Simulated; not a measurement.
NbH2:

```
Nb H
1.0
     0.00000    2.28150    2.28150
     2.28150    0.00000    2.28150
     2.28150    2.28150    0.00000
Nb H
1 2
Cartesian
  0.0000 0.0000 0.0000
  3.4223 3.4223 3.4223
  1.1407 1.1407 1.1407
```

```yaml
Program: an electronic-structure code
Task: relaxation of cell and atoms
Functional: PBE
Dispersion: D3(BJ)
Potentials_or_basis: built-in PAW
Cutoff: "420 eV (not typed: the program's choice for these potentials)"
k_mesh: 10 × 10 × 10
Occupations: fermi-dirac, width 0.05 eV
Spin: no spin polarisation
```

At the start: volume 7.92 Å³/atom.

Problem. How do energy, volume and symmetry change on relaxing?

Solution. It ends after 4 steps and the volume is 7.62 Å³/atom (-3.8 %); space group Fm-3m (No. 225, to 0.05 Å).

The path:
```tsv
step	energy change (eV)	largest force (eV/Å)	volume (Å³)
1	0.0000	0.0000	23.75
2	-0.0205	0.0000	22.94
3	-0.0207	0.0000	22.86
4	-0.0196	0.0000	22.86
```

Final structure:
```
Nb H
1.0
     0.00000    2.25252    2.25252
     2.25252    0.00000    2.25252
     2.25252    2.25252    0.00000
Nb H
1 2
Cartesian
  0.0000 0.0000 0.0000
  3.3788 3.3788 3.3788
  1.1263 1.1263 1.1263
```

Caveat: the plane-wave basis is chosen anew once the cell has moved, so the energies of steps on either side of that aren't comparable; pairwise dispersion overbinds metals, which lowers pressure and volume.

Timing: the PBE+D3(BJ) cell relaxation behind this (3 atoms in its input) took 2.4 s (wall time) on 2 threads of Intel Xeon Platinum 8375C (Ice Lake), with a peak memory of 0.37 GiB. The command was `dft run input.yaml --threads 2 --pin off --max-ram 5632MiB --backend cpu --events-out ev --progress --plain --runs-dir out`. The host was shared, so the time is rough. The program was a development build.
